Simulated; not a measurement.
# Gap bowing between WS₂ and WSe₂

Plane-wave DFT, PBEsol, scalar-relativistic PAW potentials, cutoff 420 eV, no spin-orbit coupling; no spin polarisation. Se takes a share x of the S sites in ordered cells of 9 atoms, both ends in space group R3m (not the usual structure of WS₂ or WSe₂); cell and atoms relaxed, the order of lowest energy found at each x, Kohn–Sham gaps over the whole zone.

```tsv
x	space group	V (Å³/atom)	gap (eV)
0.000	R3m	18.257	1.152
0.167	Cm	18.656	1.077
0.333	Cm	18.878	1.009
0.500	Cm	19.416	1.087
0.833	Cm	?	?
1.000	R3m	20.587	1.085
```

**Question.** Fit the bowing parameter and predict the missing row.

**Answer.** With E_g(x) = (1 − x)E_A + xE_B − b x(1 − x), the given alloys yield b = 0.46 eV at x = 0.167, 0.54 eV at x = 0.333, 0.13 eV at x = 0.500; least squares gives b = 0.33 eV. At x = 0.833 the line stands at 1.096 eV and the fit at 1.050 eV; the run gave 1.035 eV. The miss is 15 meV and the given alloys lie within 51 meV of the curve, so the fit holds to that level. It describes the smallest gap of these ordered cells: a random alloy bows differently, and where the two ends have their conduction minimum in different valleys, each valley needs its own b. Another order at x = 0.500 has a gap of 1.000 eV against 1.087 eV, so the order alone moves the gap by 0.09 eV. A linear mix of volumes gives 20.199 Å³/atom against 20.206 (+0.0 %).

Spin-orbit coupling, left out, matters for bands of heavy elements.

Cost: about 30 core-minutes for the runs cited, on Intel Xeon Platinum 8488C (Sapphire Rapids) (shared hosts).